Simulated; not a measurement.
## Cu3Ge under changes of volume

One of the cells (13.328 Å³/atom); the others are scaled copies at fixed shape and fractional positions:

```
Ge Cu
1.0
     2.72837    0.00000    0.00000
    -1.36419    2.36284    0.00000
     0.00000    0.00000    8.26948
Ge Cu
1 3
Cartesian
  0.0000 0.0000 0.0000
  1.3642 0.7876 2.1310
  1.3642 0.7876 6.1385
  0.0000 0.0000 4.1347
```

The cell comes from a database or a generator and needn't be the stable form of this composition.

- Program: an electronic-structure code
- Functional: PBEsol
- Potentials or basis: built-in PAW
- Cutoff: 420 eV (not typed: the program's choice for these potentials)
- k mesh: 11 × 11 × 4
- Occupations: fermi-dirac, width 0.05 eV
- Spin: no spin polarisation

```csv
volume (Å³/atom),energy over the lowest point (meV/atom),pressure (GPa),largest force (eV/Å)
12.528,1.25,2.2,0.035
12.795,0.00,-0.7,0.010
13.061,3.35,-3.3,0.013
13.328,10.75,-5.6,0.034
13.594,?,?,?
13.861,35.92,-9.4,0.069
14.127,52.89,-11.0,0.085
```

**Question.** What does the run at 13.594 Å³/atom give?

**Answer.** Energy over the lowest point 21.74 meV/atom; pressure -7.6 GPa; largest force 0.052 eV/Å.

Worked out: A Birch-Murnaghan fit of order 3 (a polynomial in V^(-2/3)) to the other rows has its minimum at 12.73 Å³/atom with B0 = V·E''(V) = 135 GPa and B' = 4.8 at fixed shape and positions, which overstates the stiffness. It gives 21.72 meV/atom at 13.594 Å³/atom, against the run's 21.74, and -dE/dV = -7.6 GPa, against -7.6.

Energies are extrapolated to zero smearing.

Caveats: the PAW data sets come from PBE, with cores solved anew for the run's functional, which leaves a small shift of forces and pressure.

Run times: 7 timed runs behind this (PBEsol single point; inputs of 4 atoms) took 9.2 to 14 s of wall time each (median 11 s), on one thread of Intel Xeon at 2.3 GHz. Launch command: `dft run input.yaml --threads 1 --pin off --max-ram 3584MiB --backend cpu --events-out ev --progress --plain --runs-dir out`. The hosts were shared with other jobs. The program was a development build.
